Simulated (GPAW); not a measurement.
Runs of GPAW 26.7.0 on KI. It takes space group Fm-3m (No. 225, cubic). Conventional cell: a = 7.066 Å, b = 7.066 Å, c = 7.066 Å, α = 90.00°, β = 90.00°, γ = 90.00°. I (site symmetry m-3m) is surrounded by 6 K at 3.53 Å. K (site symmetry m-3m) has 6 I at 3.53 Å as nearest neighbours. 

| task | level | potentials or basis | cell | eigensolver | gap on the mesh (eV) | pressure (GPa) | relaxed volume (Å³/atom) |
| --- | --- | --- | --- | --- | --- | --- | --- |
| relaxation of the atoms | PBE | GPAW PAW data sets (gpaw-data 1.2.1), pw | atoms relaxed from: strain = -0.01 | - | 4.00 | - | - |
| relaxation of cell and atoms | PBE | GPAW PAW data sets (gpaw-data 1.2.1), pw | relaxed | - | 3.87 | 0.0 | 46.13 |
| relaxation of cell and atoms | RPBE | the program's PAW data sets (release 1.2.1) made for this functional, pw | relaxed | - | 3.96 | 0.0 | 50.96 |
| relaxation of cell and atoms | PBEsol | PAW data sets generated in the run's folder for this functional, pw | relaxed | - | (b) | 0.0 | 42.92 |
| relaxation of cell and atoms | revPBE | the program's PAW data sets (release 1.2.1) made for this functional, pw | relaxed | - | 3.96 | 0.0 | 50.28 |
| relaxation of cell and atoms | BLYP | PAW data sets generated in the run's folder for this functional, pw | relaxed | davidson | 3.75 | 0.0 | (a) |
| relaxation of cell and atoms | LDA | the program's PAW data sets (release 1.2.1) made for this functional, pw | relaxed | - | 3.87 | 0.0 | 39.70 |

Alike in all rows: no spin polarisation; k mesh 7 × 7 × 7; cutoff (eV) 600; smearing fermi-dirac 0.05 eV.

**Question.** Estimate the missing entries.

**Answer.** (a) 49.07; (b) 3.89.

Caveats: the real-space grid changes only in steps as the cell moves; spin-orbit coupling is left out, which moves the levels of the heavy elements; an odd mesh through Γ misses points on the zone boundary, where band edges often lie (some runs); the density grid can change from cell to cell, which puts small steps into energies and stress (some runs); the relaxation stopped at its first step, so nothing moved (some runs); the volume moved by over 15 % at a fixed basis, so the end points are rough (some runs).

A k mesh can miss the band edges, and the runs leave out spin-orbit coupling on I.

Wall times with 2 atoms in the input: PBE relaxation, 38 s; PBEsol cell relaxation, 59 s; PBE cell relaxation, 59 s; LDA cell relaxation, 70 s; BLYP cell relaxation, 79 s; revPBE cell relaxation, 83 s; RPBE cell relaxation, 85 s. They ran on one thread of Arm Neoverse V1. This isn't a like-for-like benchmark. The hosts were shared with other jobs.
